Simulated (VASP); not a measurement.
Here is a VASP 6.6.1 calculation.

POSCAR

```
RbCl
1.0
   -0.0363190000      3.2879450000      3.2169070000
    3.2144580000      0.0018790000      3.1787090000
    3.2987470000      3.3340360000     -0.0824100000
Rb Cl
1 1
Direct
    0.0000000000      0.0000000000      0.0000000000
    0.5000000000      0.5000000000      0.5000000000
```

The input INCAR.step1:

```
SYSTEM = RbCl
  PREC = Accurate
  ENCUT = 600
  EDIFF = 1E-8
  ISMEAR = 0
  SIGMA = 0.01
  LREAL = .FALSE.
  LASPH = .TRUE.
  NELM = 60
  ALGO = Fast
  ISIF = 3
  LWAVE = .FALSE.
  LCHARG = .FALSE.
  GGA = 91
  IVDW = 13
  VDW_S6 = 1.0
  VDW_S8 = 0.77283111
  VDW_A1 = 0.39581542
  VDW_A2 = 4.93405761
  IBRION = 2
  NSW = 40
  EDIFFG = -0.002
```

INCAR.step2

```
SYSTEM = RbCl
  PREC = Accurate
  ENCUT = 600
  EDIFF = 1E-8
  ISMEAR = 0
  SIGMA = 0.01
  LREAL = .FALSE.
  LASPH = .TRUE.
  NELM = 60
  ALGO = Fast
  ISIF = 2
  LWAVE = .FALSE.
  LCHARG = .FALSE.
  GGA = 91
  IVDW = 13
  VDW_S6 = 1.0
  VDW_S8 = 0.77283111
  VDW_A1 = 0.39581542
  VDW_A2 = 4.93405761
  IBRION = 6
  NFREE = 2
  POTIM = 0.015
  NSW = 1
```

KPOINTS

```
regular mesh
0
G
  5 5 5
  0 0 0
```

Potentials or basis: VASP PAW PBE potentials, release 64 (Rb_sv, Cl).

Run with:

```console
$ cat potpaw_PBE.64/Rb_sv/POTCAR potpaw_PBE.64/Cl/POTCAR > POTCAR
$ cp INCAR.step1 INCAR
$ mpirun -np 1 vasp_std > vasp.out
$ cp CONTCAR POSCAR
$ cp INCAR.step2 INCAR
$ mpirun -np 1 vasp_std > vasp.out
```

(1) Predict the highest phonon frequency at Γ, LO-TO splitting left out.

(2) Estimate the dispersion energy per atom.

(3) Predict the relaxed cell.

(4) What does it give for the relaxed volume?

Results:

(1) 109 cm⁻¹.

(2) -0.084 eV.

(3) a = 4.692 Å, b = 4.690 Å, c = 4.691 Å, α = 60.01°, β = 60.02°, γ = 60.02°.

(4) 36.51 Å³/atom.

Caveat: the first step relaxes the cell, so the strain put on the starting cell is gone in the result; the PAW data sets were made with another functional, which shifts forces and pressure a little.

The PW91+D4 phonon run behind this took 22 min on one MPI rank of AMD EPYC 9R45 (Zen 5). The host was shared with other jobs.
